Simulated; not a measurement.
Take a crystal in which Pd has been replaced by Ag on all its sites, with the cell rescaled by a rough guess (in some cases also distorted within its space group) and nothing relaxed:

```xyz
2
Lattice="2.9827 0.0000 0.0000 0.0000 2.9827 0.0000 0.0000 0.0000 3.6460" Properties=species:S:1:pos:R:3 pbc="T T T"
Zn    1.4913    1.4913    1.8230
Ag    0.0000    0.0000    0.0000
```

All numbers below come from DFT PBE, scalar-relativistic, plane waves, PAW.

Plane waves to 420 eV, a k mesh through Γ of 14×14×12 on the computed 2-atom cell and Gaussian smearing (0.10 eV); no spin polarisation.

Task: Will this cell want to expand or contract, and how hard?

Result: The pressure is -0.2 GPa (positive in compression), so the cell would hardly change its volume.

Task: Is it a metal on this mesh?

Result: Yes, a band crosses the Fermi level.

Task: What is its energy against the elements in their standard states?

Result: -0.046 eV/atom at this unrelaxed geometry, with the elements in the same functional.

Time and hardware: 3 timed runs behind this needed 4.6 to 10 s of wall time each, on one thread (processor not recorded). For example: PBE single point, 10 s. The program was a development build.
